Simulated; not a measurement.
## Perturbing KSn2P3O12

Base: a refined structure from the COD whose atoms were relaxed with PBE, the cell held.

```
CELL_PARAMETERS angstrom
4.16905 2.40700 7.85027
-4.16905 2.40700 7.85027
0.00000 -4.81400 7.85027
ATOMIC_POSITIONS crystal
K 0.50000 0.50000 0.50000
K 0.00000 0.00000 0.00000
Sn 0.15422 0.15422 0.15422
Sn 0.84578 0.84578 0.84578
Sn 0.35291 0.35291 0.35291
Sn 0.64709 0.64709 0.64709
P 0.04208 0.45860 0.75083
P 0.75083 0.04208 0.45860
P 0.45860 0.75083 0.04208
P 0.95792 0.54140 0.24917
P 0.24917 0.95792 0.54140
P 0.54140 0.24917 0.95792
O 0.01360 0.32223 0.96495
O 0.96495 0.01360 0.32223
O 0.32223 0.96495 0.01360
O 0.98640 0.67777 0.03505
O 0.03505 0.98640 0.67777
O 0.67777 0.03505 0.98640
O 0.03157 0.65490 0.70531
O 0.70531 0.03157 0.65490
O 0.65490 0.70531 0.03157
O 0.96843 0.34510 0.29469
O 0.29469 0.96843 0.34510
O 0.34510 0.29469 0.96843
O 0.88847 0.47791 0.71287
O 0.71287 0.88847 0.47791
O 0.47791 0.71287 0.88847
O 0.11153 0.52209 0.28713
O 0.28713 0.11153 0.52209
O 0.52209 0.28713 0.11153
O 0.24499 0.36345 0.61830
O 0.61830 0.24499 0.36345
O 0.36345 0.61830 0.24499
O 0.75501 0.63655 0.38170
O 0.38170 0.75501 0.63655
O 0.63655 0.38170 0.75501
```

Sites (sets of like atoms) are named by element and the number of their first atom in this list.

All values are calculated (DFT, PBE, plane waves and PAW, scalar-relativistic, 420 eV cutoff, Γ-centred 3×3×3 k-points, Fermi–Dirac smearing 0.02 eV), not measured.

Q: Variant: z stretched by 3 %, ions relaxed. What happens to the gradients (10²¹ V/m²)?

A: 

```tsv
site	atoms	V_zz base	η base	V_zz variant	η variant
K1	1	-2.95	0.00	-2.83	0.00
K2	2	-2.33	0.00	-2.06	0.00
Sn3	3, 4	-1.52	0.00	-2.76	0.00
Sn5	5, 6	-2.41	0.00	-3.67	0.00
P	7, 8, 9, 10, 11, …	0.60	0.66	0.71	0.92
O13	13, 14, 15, 16, 17, …	11.65	0.29	12.03	0.27
O19	19, 20, 21, 22, 23, …	10.98	0.41	11.26	0.38
O25	25, 26, 27, 28, 29, …	12.22	0.25	12.43	0.24
O31	31, 32, 33, 34, 35, …	11.14	0.47	11.49	0.42
```

The largest change of V_zz is on Sn5, from -2.41 to -3.67. In per cent, |V_zz| changes by -12 to -4 on K, +53 to +82 on Sn, +19 on P, +2 to +3 on O (all sites that start above 0.5). Where |V_zz| stays above 0.1, η moves most on P, from 0.66 to 0.92.

Without spin–orbit coupling (the program notes it for Sn) the gradients can shift by some per cent, and by up to a factor of two, as the program warns.

Time and hardware: of two timed runs behind this (inputs of 36 atoms), the shorter needed 54 s of wall time and the longer 68 s, on 4 threads of Arm Neoverse V2. Launch command: `dft run input.yaml --threads 4 --pin off --max-ram 8192MiB --backend cpu --events-out ev --progress --plain --runs-dir out`. The hosts were shared with other jobs. The program was a development build.
